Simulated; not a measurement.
Crystal: MgTe.

```
CELL_PARAMETERS angstrom
4.52000 0.00000 0.00000
-2.26000 3.91443 0.00000
0.00000 0.00000 7.33000
ATOMIC_POSITIONS crystal
Te 0.66667 0.33333 0.88500
Te 0.33333 0.66667 0.38500
Mg 0.66667 0.33333 0.50000
Mg 0.33333 0.66667 0.00000
```

| Quantity | Value |
| --- | --- |
| Program | unnamed code |
| Task | relaxation of cell and atoms |
| Functional | BLYP |
| Dispersion | D3(BJ) |
| Potentials or basis | built-in PAW |
| Cutoff | 420 eV (not typed: the program's choice for these potentials) |
| k mesh | 7 × 7 × 4 |
| Occupations | fermi-dirac, width 0.05 eV |
| Spin | no spin polarisation |

At the start: volume 32.42 Å³/atom.

Q: How do energy, volume and symmetry change on relaxing?

A: It ends after 5 steps and the volume is 32.04 Å³/atom (-1.2 %); space group P6_3mc (No. 186, to 0.05 Å).

The path:
| step | energy change (eV) | largest force (eV/Å) | volume (Å³) |
| --- | --- | --- | --- |
| 1 | 0.0000 | 0.2431 | 129.69 |
| 2 | -0.0069 | 0.2203 | 127.10 |
| 3 | -0.0177 | 0.0269 | 128.28 |
| 4 | -0.0179 | 0.0005 | 128.18 |
| 5 | -0.0177 | 0.0005 | 128.18 |

Final structure:
```
Te Mg
1.0
     4.49000    0.00000    0.00000
    -2.24500    3.88845    0.00000
     0.00000    0.00000    7.34150
Te Mg
2 2
Cartesian
  2.2450 1.2962 6.4609
  0.0000 2.5923 2.7902
  2.2450 1.2962 3.7070
  0.0000 2.5923 0.0363
```

Caveat: the plane-wave basis is chosen anew once the cell has moved, so the energies of steps on either side of that aren't comparable; the PAW data sets come from PBE, with cores solved anew for the run's functional, which leaves a small shift of forces and pressure.

Cost: a run of the BLYP+D3(BJ) cell relaxation behind this (4 atoms in its input) took 26 s of wall time on one thread of Intel Xeon at 2.3 GHz, with a peak memory of 0.42 GiB. Command: `dft run input.yaml --threads 1 --pin off --max-ram 3584MiB --backend cpu --events-out ev --progress --plain --runs-dir out`. The host was shared, so the time is rough. The program was a development build.
